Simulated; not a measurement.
Which magnetic order does HfCo (Pm-3m) prefer in this cell?

```yaml
crystal:
  lattice:
    - [0.00000, 3.16400, 3.16400]
    - [3.16400, 0.00000, 0.00000]
    - [0.00000, 3.16400, -3.16400]
  atoms:
    - { symbol: Hf, position: [0.50000, 0.50000, 0.00000] }
    - { symbol: Hf, position: [0.00000, 0.50000, 0.50000] }
    - { symbol: Co, position: [0.00000, 0.00000, 0.00000] }
    - { symbol: Co, position: [0.50000, 0.00000, 0.50000] }
```

The source of the geometry is a structure as deposited in COD, repeated to hold the magnetic orders; atoms and cell stay fixed.

The runs share PBE, 6×8×6 k mesh, Fermi–Dirac smearing of 0.05 eV. PAW means the program on its default frozen-core files; LAPW is all-electron LAPW. Site moments are integrated in spheres about the atoms, whose radii differ between the methods. Start moments of the first PAW run (μB): Co3 2, Co4 2.

Energies count from the run that starts all moments parallel. Patterns list the atoms that start with 0.5 μB or more.

```
               start  ΔF PAW (meV/atom)  ΔF LAPW (meV/atom)  largest moment, PAW (μB)  M, PAW (μB/cell)  order at the end, PAW  P, PAW (GPa)
          Co3↑, Co4↑                0.0                 0.0                         ?              1.82                   kept           0.8
          Co3↑, Co4↓              +15.7               +17.3                      0.73              0.00                   kept          -0.6
no spin polarisation                  ?                   –                      0.00              0.00                      –          -1.7
```

What belongs in the row "Co3↑, Co4↑", column "largest moment, PAW (μB)"?

1.05.

Fill in "ΔF PAW (meV/atom)" for the row "no spin polarisation".

+18.8.

The lowest of these ends as follows. Site moments (μB): Hf1 -0.06, Hf2 -0.06, Co3 1.05, Co4 1.05. Cell moment 1.82 μB. Orders of other supercells weren't tried and can lie lower.

The runs typed with the search for lower states off end where their start leads. Spin–orbit coupling is left out although heavy atoms are present. The magnetic state is the one that this cell and start allow. It needn't be the compound's measured order, which may need a larger cell or be absent.

Timing: 5 timed runs behind this (inputs of 4 atoms) needed 5.1 s to 2.2 min of wall time each (median 23 s), on 2 threads of Arm Neoverse V2. Launch command: `dft run input.yaml --threads 2 --pin off --max-ram 6144MiB --backend cpu --events-out ev --progress --plain --runs-dir out`. The hosts were shared, so the times are rough. The program was a development build.
